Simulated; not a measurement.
## Nb₂C: distorted cells

Theory: DFT PBE, scalar-relativistic, plane waves, PAW.

Plane waves to 420 eV, a k mesh through Γ of 15×15×8 on the computed 3-atom cell and Gaussian smearing (0.10 eV); no spin polarisation.

Reference cell:

```
CELL_PARAMETERS angstrom
3.14837 0.00000 0.00000
-1.57419 2.72657 0.00000
0.00000 0.00000 4.99561
ATOMIC_POSITIONS crystal
Nb 0.66667 0.33333 0.74865
Nb 0.33333 0.66667 0.25135
C 0.00000 0.00000 0.00000
```

Each variant moves atoms of this cell by the vectors given, if any (Å), and then applies a symmetric strain (tensor components, Cartesian axes). The reference cell isn't relaxed at this level. Energies are per atom at zero smearing, counted from the reference cell. Pressure is positive in compression.

1. strain (xx yy zz yz xz xy, %) 2.13 2.13 8.13 0.00 0.00 0.00; moves: Nb1 (0.000, 0.000, -0.073); Nb2 (0.000, 0.000, 0.073)
2. strain (xx yy zz yz xz xy, %) 6.80 6.80 -2.20 0.00 0.00 0.00; moves: Nb1 (0.000, 0.000, -0.050); Nb2 (0.000, 0.000, 0.140); C3 (0.000, 0.000, -0.089)
3. no strain; moves: Nb2 (-0.027, 0.145, 0.170)
4. strain (xx yy zz yz xz xy, %) 2.02 2.02 5.02 0.00 0.00 0.00; moves: Nb1 (0.000, 0.000, 0.037); Nb2 (0.000, 0.000, -0.037)
5. no strain; moves: Nb1 (0.000, 0.000, 0.150)
6. strain (xx yy zz yz xz xy, %) 3.95 3.95 6.95 0.00 0.00 0.00; moves: Nb1 (0.000, 0.000, 0.057); Nb2 (0.000, 0.000, -0.141); C3 (0.000, 0.000, 0.084)
7. strain (xx yy zz yz xz xy, %) 1.14 1.14 2.64 0.00 0.00 0.00; moves: Nb1 (0.000, 0.000, -0.306); Nb2 (0.000, 0.000, 0.306)
8. strain (xx yy zz yz xz xy, %) 3.26 3.26 -5.74 0.00 0.00 0.00; moves: Nb1 (0.000, 0.000, -0.122); Nb2 (0.000, 0.000, 0.122)
9. strain (xx yy zz yz xz xy, %) -1.51 -1.51 -3.01 0.00 0.00 0.00; moves: Nb1 (0.000, 0.000, -0.037); Nb2 (0.000, 0.000, 0.037)
10. strain (xx yy zz yz xz xy, %) -1.36 -1.36 -2.86 0.00 0.00 0.00; moves: Nb1 (0.000, 0.000, -0.184); Nb2 (0.000, 0.000, 0.184)
11. no strain; moves: Nb2 (0.150, 0.000, 0.000)
12. strain (xx yy zz yz xz xy, %) -3.53 -3.53 -2.03 0.00 0.00 0.00; moves: Nb1 (0.000, 0.000, -0.073); Nb2 (0.000, 0.000, 0.073)

The reference cell has pressure -2.58 GPa, largest force 0.302 eV/Å and gap none (metal).

```tsv
result	ΔE (meV/atom)	P (GPa)	largest force (eV/Å)
A	774.2	-10.16	6.38
B	88.6	-17.84	0.34
C	201.6	-6.94	2.94
D	49.7	3.96	2.30
E	297.3	-26.46	2.41
F	292.4	6.64	4.36
G	335.6	-23.24	2.99
H	28.0	-1.69	1.15
I	229.7	-20.87	1.36
J	108.4	18.64	1.78
K	110.5	-5.03	2.80
L	36.3	11.15	0.85
```

(1) Which variant gave which result?

## Answers

(1) A is 7, B is 4, C is 8, D is 5, E is 1, F is 10, G is 2, H is 11, I is 6, J is 12, K is 3, L is 9.

Time and hardware: 13 timed runs behind this (PBE single point; inputs of 3 atoms) needed 3.2 to 32 s of wall time each (median 4.5 s), on one thread (processor not recorded). The program was a development build.
